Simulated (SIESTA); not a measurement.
Crystal: GaAs.

```xyz
4
Lattice="3.9936 0.0000 0.0000 -1.9968 3.4586 0.0000 0.0000 0.0000 6.5861" Properties=species:S:1:pos:R:3 pbc="T T T"
As    1.9968    1.1529    5.7564
As    0.0000    2.3057    2.4633
Ga    1.9968    1.1529    3.2929
Ga    0.0000    2.3057    6.5860
```

Measurements of this composition are mostly on another form, of space group No. 216.

Base run:

```yaml
Program: SIESTA 5.4.2
Functional: RPBE
Potentials_or_basis: PseudoDojo 0.4 standard (PBE files)
Basis: DZP (energy shift 0.002 Ry; radii capped at 9.5 bohr)
Grid_cutoff: 800 Ry
Energy_shift: 0.002 Ry
k_mesh: 8 × 8 × 4
Occupations: fermi-dirac, width 0.05 eV
Spin: no spin polarisation
```

Its results: band gap on the k mesh 0.61 eV, direct; pressure 7.3 GPa; largest force 0.034 eV/Å.

Task: The run is repeated on the same cell with these changes: functional from RPBE to PBE; basis from DZP (energy shift 0.002 Ry; radii capped at 9.5 bohr) to TZP (energy shift 0.002 Ry; radii capped at 9.5 bohr). What comes out?

Result: Band gap on the k mesh 0.39 eV, direct; pressure 4.5 GPa; largest force 0.015 eV/Å.

Several settings changed at once, so the effect can't be laid on one alone.

Caveats: semicore shells carry a single zeta, which can move pressures by several GPa and volumes by a few percent; the basis of atomic orbitals isn't converged, which shifts pressures, moduli and gaps; the potentials were made for another functional, which shifts forces and pressure (some runs).

Wall time of the runs with 4 atoms in the input: RPBE band structure, 2.5 min; PBE band structure, 3.4 min. They ran on one thread of Arm Neoverse V1. Launch command: `siesta < GaAs.fdf > GaAs.out 2>&1`. This isn't a like-for-like benchmark. The hosts were shared, so the times are rough.
